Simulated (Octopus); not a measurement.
# MgTe under changes of volume

One of the cells (26.262 Å³/atom); the others are scaled copies at fixed shape and fractional positions:

```xyz
2
Lattice="0.0000 2.9724 2.9724 2.9724 0.0000 2.9724 2.9724 2.9724 0.0000" Properties=species:S:1:pos:R:3 pbc="T T T"
Te    2.9724    2.9724    2.9724
Mg    0.0000    0.0000    0.0000
```

The cell comes from a database or a generator and needn't be the stable form of this composition.

| Item | Value |
| --- | --- |
| Program | Octopus 16.4 |
| Functional | PBEsol |
| Potentials or basis | pseudodojo_pbesol (PseudoDojo 0.4, PBEsol) |
| Grid spacing | 0.131 Å |
| k mesh | 8 × 8 × 8 |
| Occupations | fermi-dirac, width 0.05 eV |
| Spin | no spin polarisation |

| volume (Å³/atom) | energy over the lowest point (meV/atom) | gap on the mesh (eV) |
| --- | --- | --- |
| 25.211 | 10.51 | 0.46 |
| 25.736 | 3.56 | 0.45 |
| 26.262 | 0.00 | 0.44 |
| 26.787 | ? | ? |
| 27.312 | 5.29 | 0.42 |

Task: What does the run at 26.787 Å³/atom give?

Result: Energy over the lowest point 0.51 meV/atom; gap on the mesh 0.43 eV.

Worked out: A Birch-Murnaghan fit of order 2 (a polynomial in V^(-2/3)) to the other rows has its minimum at 26.41 Å³/atom with B0 = V·E''(V) = 57 GPa. It gives 0.99 meV/atom at 26.787 Å³/atom, against the run's 0.51. A straight line through the other rows of the gap, of slope -0.5 eV per unit of ln V, gives 0.43 eV, against the run's 0.43.

Energies are extrapolated to zero smearing.

Caveats: spin-orbit coupling is left out, which moves the levels of the heavy elements.

A mesh can miss the band edges.

Timing: 5 timed runs behind this (PBEsol equation of state; inputs of 2 atoms) took 8.4 to 9.3 min of wall time each (median 8.7 min), on one thread of Intel Xeon Platinum 8375C (Ice Lake). Launch command: `OMP_NUM_THREADS=1 octopus > out.log`. The hosts were shared with other jobs.
